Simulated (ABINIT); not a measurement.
Crystal: MgSe.

```xyz
4
Lattice="4.2215 0.0000 0.0000 -2.1107 3.6559 0.0000 0.0000 0.0000 6.8167" Properties=species:S:1:pos:R:3 pbc="T T T"
Se    0.0000    2.4373    2.5678
Se    2.1107    1.2186    5.9761
Mg    0.0000    2.4373    6.8052
Mg    2.1107    1.2186    3.3969
```

The cell comes from a database or a generator and needn't be the stable form of this composition.

Base run:

| Property | Result |
| --- | --- |
| Program | ABINIT 10.8.3 (patched build) |
| Functional | PBEsol |
| Potentials or basis | JTH PAW PBE v2.0 |
| Cutoff | 517 eV |
| k mesh | 7 × 7 × 4 |
| Occupations | fermi-dirac, width 0.05 eV |
| Spin | no spin polarisation |

Its results: band gap on the k mesh 2.52 eV, direct; pressure -0.4 GPa; largest force 0.020 eV/Å.

Question: The run is repeated on the same cell with these changes: functional from PBEsol to LDA; potentials or basis from JTH PAW PBE v2.0 to JTH PAW LDA v2.0. What comes out?

Answer: Band gap on the k mesh 2.40 eV, direct; pressure -1.9 GPa; largest force 0.015 eV/Å.

Caveats: the PAW data sets were made with another functional, which shifts forces and pressure a little (some runs).

Wall-clock times with 4 atoms in the input: LDA band structure, 1.8 min; PBEsol band structure, 2.1 min. They ran on one thread of Arm Neoverse V2. Launch command: `abinit run.abi > log 2>&1`. Each time covers all that its run computed. The hosts were shared with other jobs.
